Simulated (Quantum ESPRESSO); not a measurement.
# BeSe (F-43m) in Quantum ESPRESSO: further runs

Runs on BeSe. Level: PBEsol. Tasks: dielectric tensor.

All numbers are computed with Quantum ESPRESSO 7.5; they aren't measurements. Logs are shortened: lines on timing, memory, paths and dates and some standing lists are left out, and cuts for length are marked.

## Step 1: The crystal as given

It takes space group F-43m (No. 216, cubic). Conventional cell: a = 5.070 Å, b = 5.070 Å, c = 5.070 Å, α = 90.00°, β = 90.00°, γ = 90.00°. Se (site symmetry -43m) has 4 Be at 2.20 Å as nearest neighbours. Around Be (site symmetry -43m) lie 4 Se at 2.20 Å.

## Step 2: Dielectric tensor, PBEsol

Input file pw.in:

```
&CONTROL
  calculation = 'scf'
  prefix = 'pwscf'
  outdir = './tmp'
  pseudo_dir = './pseudo'
  tprnfor = .true.
  tstress = .true.
  disk_io = 'low'
/
&SYSTEM
  ibrav = 0
  A = 3.58503138
  nat = 2
  ntyp = 2
  ecutwfc = 45
  ecutrho = 360
  nbnd = 10
  occupations = 'smearing'
  smearing = 'fd'
  degauss = 0.00367493
/
&ELECTRONS
  conv_thr = 4d-10
  electron_maxstep = 120
  mixing_beta = 0.5
/
ATOMIC_SPECIES
Se    78.9710 se_pbesol_v1.uspp.F.UPF
Be     9.0122 be_pbesol_v1.4.uspp.F.UPF
CELL_PARAMETERS alat
   0.0000000000    0.7071067813    0.7071067813
   0.7071067813    0.0000000000    0.7071067813
   0.7071067813    0.7071067813    0.0000000000
ATOMIC_POSITIONS alat
Se     1.0606601720    1.0606601720    1.0606601720
Be     0.0000000000    0.0000000000    0.0000000000
K_POINTS automatic
4 4 4 1 1 1
```

Input file scf2.in:

```
&CONTROL
  calculation = 'scf'
  prefix = 'pwscf'
  outdir = './tmp'
  pseudo_dir = './pseudo'
  tprnfor = .true.
  tstress = .true.
  disk_io = 'low'
/
&SYSTEM
  ibrav = 0
  A = 3.58503138
  nat = 2
  ntyp = 2
  ecutwfc = 45
  ecutrho = 360
  nbnd = 10
  occupations = 'fixed'
/
&ELECTRONS
  conv_thr = 1d-13
  electron_maxstep = 120
  mixing_beta = 0.5
  startingpot = 'file'
  startingwfc = 'file'
/
ATOMIC_SPECIES
Se    78.9710 se_pbesol_v1.uspp.F.UPF
Be     9.0122 be_pbesol_v1.4.uspp.F.UPF
CELL_PARAMETERS alat
   0.0000000000    0.7071067813    0.7071067813
   0.7071067813    0.0000000000    0.7071067813
   0.7071067813    0.7071067813    0.0000000000
ATOMIC_POSITIONS alat
Se     1.0606601720    1.0606601720    1.0606601720
Be     0.0000000000    0.0000000000    0.0000000000
K_POINTS automatic
4 4 4 1 1 1
```

Input file ph.in:

```
dielectric of BeSe
&INPUTPH
  prefix = 'pwscf'
  outdir = './tmp'
  tr2_ph = 1d-18
  fildyn = 'dyn'
  niter_ph = 90
  alpha_mix(1) = 0.7
  epsil = .true.
  trans = .false.
  zeu = .true.
/
0.0000000000 0.0000000000 0.0000000000
```

Potentials or basis: GBRV 1.5 PBEsol.

The run is started by

```console
OMP_NUM_THREADS=1 pw.x -in pw.in > pw.out
OMP_NUM_THREADS=1 pw.x -in scf2.in > scf2.out
OMP_NUM_THREADS=1 ph.x -in ph.in > ph.out
```

pw.out:

```text
This program is part of the open-source Quantum ESPRESSO suite
     for quantum simulation of materials; please cite
[... 9 lines left out ...]
     --------------------
     sticks:   dense  smooth     PW     G-vecs:    dense   smooth      PW
     Sum        1147     571    187                25509     8873    1591

     Using Slab Decomposition

     bravais-lattice index     =            0
     lattice parameter (alat)  =       6.7747  a.u.
     unit-cell volume          =     219.8672 (a.u.)^3
     number of atoms/cell      =            2
     number of atomic types    =            2
     number of electrons       =        10.00
     number of Kohn-Sham states=           10
     kinetic-energy cutoff     =      45.0000  Ry
     charge density cutoff     =     360.0000  Ry
     scf convergence threshold =      4.0E-10
     mixing beta               =       0.5000
     number of iterations used =            8  plain     mixing
     Exchange-correlation= SLA  PW   PSX  PSC
                           (   1   4  10   8   0   0   0)

     celldm(1)=   6.774727  celldm(2)=   0.000000  celldm(3)=   0.000000
     celldm(4)=   0.000000  celldm(5)=   0.000000  celldm(6)=   0.000000

[... 8 lines left out ...]
               b(3) = (  0.707107  0.707107 -0.707107 )

     PseudoPot. # 1 for Se read from file:
     se_pbesol_v1.uspp.F.UPF
     Pseudo is Ultrasoft + core correction, Zval =  6.0
     Generated by new atomic code, or converted to UPF format
     Using radial grid of  877 points,  6 beta functions with:
                l(1) =   0
                l(2) =   0
                l(3) =   1
                l(4) =   1
                l(5) =   2
                l(6) =   2
     Q(r) pseudized with  8 coefficients,  rinner =    1.300   1.300   1.300
                                                       1.300   1.300

     PseudoPot. # 2 for Be read from file:
     be_pbesol_v1.4.uspp.F.UPF
     Pseudo is Ultrasoft, Zval =  4.0
     Generated by new atomic code, or converted to UPF format
     Using radial grid of  769 points,  6 beta functions with:
                l(1) =   0
                l(2) =   0
                l(3) =   0
                l(4) =   1
                l(5) =   1
                l(6) =   2
     Q(r) pseudized with 10 coefficients,  rinner =    1.000   1.000   1.000
                                                       1.000   1.000

     atomic species   valence    mass     pseudopotential
     Se                6.00    78.97100     Se( 1.00)
     Be                4.00     9.01220     Be( 1.00)

     24 Sym. Ops. (no inversion) found

   Cartesian axes

     site n.     atom                  positions (alat units)
         1        Se     tau(   1) = (   1.0606602   1.0606602   1.0606602  )
         2        Be     tau(   2) = (   0.0000000   0.0000000   0.0000000  )

     number of k points=    10  Fermi-Dirac smearing, width (Ry)=  0.0037
                       cart. coord. in units 2pi/alat
        k(    1) = (   0.0883883   0.0883883   0.0883883), wk =   0.0625000
        k(    2) = (   0.2651650   0.2651650  -0.0883883), wk =   0.1875000
        k(    3) = (  -0.2651650  -0.2651650   0.4419417), wk =   0.1875000
        k(    4) = (  -0.0883883  -0.0883883   0.2651650), wk =   0.1875000
        k(    5) = (   0.4419417   0.0883883   0.0883883), wk =   0.1875000
        k(    6) = (  -0.0883883  -0.4419417   0.6187184), wk =   0.3750000
        k(    7) = (   0.0883883  -0.2651650   0.4419417), wk =   0.3750000
        k(    8) = (  -0.6187184   0.0883883   0.0883883), wk =   0.1875000
        k(    9) = (   0.2651650   0.2651650   0.2651650), wk =   0.0625000
        k(   10) = (  -0.2651650  -0.2651650   0.7954951), wk =   0.1875000

     Dense  grid:    25509 G-vectors     FFT dimensions: (  45,  45,  45)

     Smooth grid:     8873 G-vectors     FFT dimensions: (  30,  30,  30)

     Initial potential from superposition of free atoms

     starting charge       9.9998, renormalised to      10.0000
     Starting wfcs are    9 randomized atomic wfcs +    1 random wfcs

     Self-consistent Calculation

     iteration #  1     ecut=    45.00 Ry     beta= 0.50
     Davidson diagonalization with overlap
     ethr =  1.00E-02,  avg # of iterations =  4.7

     Threshold (ethr) on eigenvalues was too large:
     Diagonalizing with lowered threshold

     Davidson diagonalization with overlap
     ethr =  3.40E-04,  avg # of iterations =  1.8

     total energy              =     -71.52019534 Ry
     estimated scf accuracy    <       0.03450288 Ry

     iteration #  2     ecut=    45.00 Ry     beta= 0.50
     Davidson diagonalization with overlap
     ethr =  3.45E-04,  avg # of iterations =  1.2

     total energy              =     -71.51988980 Ry
     estimated scf accuracy    <       0.00517418 Ry

     iteration #  3     ecut=    45.00 Ry     beta= 0.50
     Davidson diagonalization with overlap
     ethr =  5.17E-05,  avg # of iterations =  2.6

     total energy              =     -71.52025715 Ry
     estimated scf accuracy    <       0.00008090 Ry

     iteration #  4     ecut=    45.00 Ry     beta= 0.50
     Davidson diagonalization with overlap
     ethr =  8.09E-07,  avg # of iterations =  7.9

     total energy              =     -71.52029871 Ry
     estimated scf accuracy    <       0.00000060 Ry

     iteration #  5     ecut=    45.00 Ry     beta= 0.50
     Davidson diagonalization with overlap
     ethr =  5.96E-09,  avg # of iterations =  6.1

     total energy              =     -71.52030004 Ry
     estimated scf accuracy    <       0.00000006 Ry

     iteration #  6     ecut=    45.00 Ry     beta= 0.50
     Davidson diagonalization with overlap
     ethr =  6.11E-10,  avg # of iterations =  3.3

     total energy              =     -71.52030006 Ry
     estimated scf accuracy    <          8.5E-09 Ry

     iteration #  7     ecut=    45.00 Ry     beta= 0.50
     Davidson diagonalization with overlap
     ethr =  8.45E-11,  avg # of iterations =  2.6

     End of self-consistent calculation

          k = 0.0884 0.0884 0.0884 (  1131 PWs)   bands (ev):

   -92.7008  -8.0892   4.4814   5.6400   5.6400  10.4978  11.2189  11.2189
    12.1786  17.5048

          k = 0.2652 0.2652-0.0884 (  1115 PWs)   bands (ev):

   -92.7007  -7.3298   1.6654   3.9192   5.1632  11.0528  11.9676  12.2181
    14.3468  16.2562

          k =-0.2652-0.2652 0.4419 (  1119 PWs)   bands (ev):

   -92.7007  -6.7296   0.0809   3.9438   4.3875  10.6543  11.9291  12.5727
    15.6675  18.0718

          k =-0.0884-0.0884 0.2652 (  1120 PWs)   bands (ev):

   -92.7007  -7.6784   2.9446   4.6917   4.8915  10.3762  11.8900  12.7014
    13.1538  16.0477

          k = 0.4419 0.0884 0.0884 (  1116 PWs)   bands (ev):

   -92.7007  -6.9888   1.6267   3.4962   3.7502   9.5534  11.4962  14.3431
    14.7191  18.3505

          k =-0.0884-0.4419 0.6187 (  1119 PWs)   bands (ev):

   -92.7007  -6.3435   0.9180   1.9765   3.0699  10.5184  12.8154  13.7781
    15.9308  17.5462

          k = 0.0884-0.2652 0.4419 (  1124 PWs)   bands (ev):

   -92.7007  -6.7804   0.8845   2.9499   4.1167  11.1041  11.9393  13.5436
    14.5247  17.9926

          k =-0.6187 0.0884 0.0884 (  1119 PWs)   bands (ev):

   -92.7007  -6.3782   0.7822   2.5800   3.2228   8.8668  10.7190  16.7104
    16.7528  19.6229

          k = 0.2652 0.2652 0.2652 (  1125 PWs)   bands (ev):

   -92.7007  -7.0766   0.5258   4.8486   4.8486  10.3227  11.8623  11.8623
    15.6528  18.4456

          k =-0.2652-0.2652 0.7955 (  1121 PWs)   bands (ev):

   -92.7007  -6.5080   0.5924   2.2297   4.0671  10.2353  13.8790  13.9209
    15.5337  16.4736

     the Fermi energy is     7.7281 ev

!    total energy              =     -71.52030006 Ry
     estimated scf accuracy    <          7.7E-11 Ry
     smearing contrib. (-TS)   =      -0.00000000 Ry
     internal energy E=F+TS    =     -71.52030006 Ry

     The total energy is F=E-TS. E is the sum of the following terms:
     one-electron contribution =     -15.81782913 Ry
     hartree contribution      =       7.63381249 Ry
     xc contribution           =     -34.43446591 Ry
     ewald contribution        =     -28.90181752 Ry

     convergence has been achieved in   7 iterations

     Forces acting on atoms (cartesian axes, Ry/au):

     atom    1 type  1   force =    -0.00000000   -0.00000000   -0.00000000
     atom    2 type  2   force =     0.00000000    0.00000000    0.00000000

     Total force =     0.000000     Total SCF correction =     0.000000

     Computing stress (Cartesian axis) and pressure

          total   stress  (Ry/bohr**3)                   (kbar)     P=       31.34
   0.00021302   0.00000000   0.00000000           31.34        0.00        0.00
   0.00000000   0.00021302   0.00000000            0.00       31.34        0.00
   0.00000000   0.00000000   0.00021302            0.00        0.00       31.34

=------------------------------------------------------------------------------=
   JOB DONE.
=------------------------------------------------------------------------------=
```

Wall time 33 s (1 thread of Arm Neoverse V1, shared host); peak memory 0.12 GiB.

Results:

```yaml
Free_energy: -973.0833 eV
Pressure: 3.1 GPa
Electronic_dielectric_tensor_diagonal: 6.22
Born_charges_mean_of_the_diagonal: Se -1.48; Be +1.48 e
```

Electronic dielectric tensor:
```
6.22 0.00 0.00
0.00 6.22 0.00
0.00 0.00 6.22
```

Born effective charge tensors (e):
atom 1, Se
```
-1.48  0.00  0.00
 0.00 -1.48  0.00
 0.00  0.00 -1.48
```
atom 2, Be
```
1.48 0.00 0.00
0.00 1.48 0.00
0.00 0.00 1.48
```

Caveat: the cell is more than 3 GPa from zero pressure, which shifts response properties.

(Continued in part 2 of 4.)
